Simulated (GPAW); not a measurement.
Runs of GPAW 26.7.0 on SiC. The structure is hexagonal, space group P6_3mc (No. 186). Conventional cell: a = 3.076 Å, b = 3.076 Å, c = 10.071 Å, α = 90.00°, β = 90.00°, γ = 120.00°. Si (site symmetry 3m) has 4 C at 1.88 to 1.89 Å as nearest neighbours. Around Si (site symmetry 3m) lie 4 C at 1.88 to 1.89 Å. Around C (site symmetry 3m) lie 4 Si at 1.88 to 1.89 Å. C (site symmetry 3m) is surrounded by 4 Si at 1.88 to 1.89 Å. The cell is a database's computed one.

```csv
task,level,potentials or basis,cell,cutoff (eV),eigensolver,optimizer,fmax,max steps,target pressure,grid spacing,gap on the mesh (eV),pressure (GPa),V0 of scaled cells (Å³/atom),B0 (GPa),largest force (eV/Å)
equation of state,PBE,"PAW data sets generated in the run's folder for this functional, pw",as given,800,-,-,-,-,-,-,-,-,10.57,213,-
relaxation of cell and atoms,BLYP+D3(BJ),"PAW data sets generated in the run's folder for this functional, pw",relaxed,800,davidson,BFGS,0.01 eV/Å,100,-,-,2.53,0.0,-,-,-
relaxation of cell and atoms,RPBE+D3(BJ),"the program's PAW data sets (release 1.2.1) made for this functional, pw",relaxed to 10 GPa,800,-,BFGS,0.02 eV/Å,40,10 GPa,-,(a),10.0,-,-,0.01
equation of state,PBE,"GPAW PAW data sets (gpaw-data 1.2.1), fd",as given,-,-,-,-,-,-,0.16 Å,-,-,10.56,(c),-
band structure,TASK,"GPAW PAW data sets (gpaw-data 1.2.1), pw",as given,800,-,-,-,-,-,-,2.97,9.1,-,-,(b)
```

Alike in all rows: no spin polarisation; k mesh 6 × 6 × 2; smearing fermi-dirac 0.05 eV; the mesh is coarse, so values aren't converged.

**Question.** Fill in the values left out.

**Answer.** (a) 2.24; (b) 0.02; (c) 212.

Caveats: some runs use coarse meshes; the cell was scaled at fixed shape and fractional positions, which overstates the stiffness of a crystal with free parameters, most of all of layers and chains (some runs); the real-space grid changes only in steps as the cell moves (some runs); the real-space grid adds noise to forces (some runs); the PAW data sets were made with another functional, which shifts forces and pressure a little (some runs).

A k mesh can miss the band edges.

Wall-clock times with 8 atoms in the input: BLYP+D3(BJ) cell relaxation, 2.4 min; RPBE+D3(BJ) cell relaxation, 2.5 min; PBE equation of state (2 runs), 5 to 9 min each; TASK band structure, 14 min. They ran on one thread of Arm Neoverse V1. This isn't a like-for-like benchmark. The hosts were shared with other jobs.
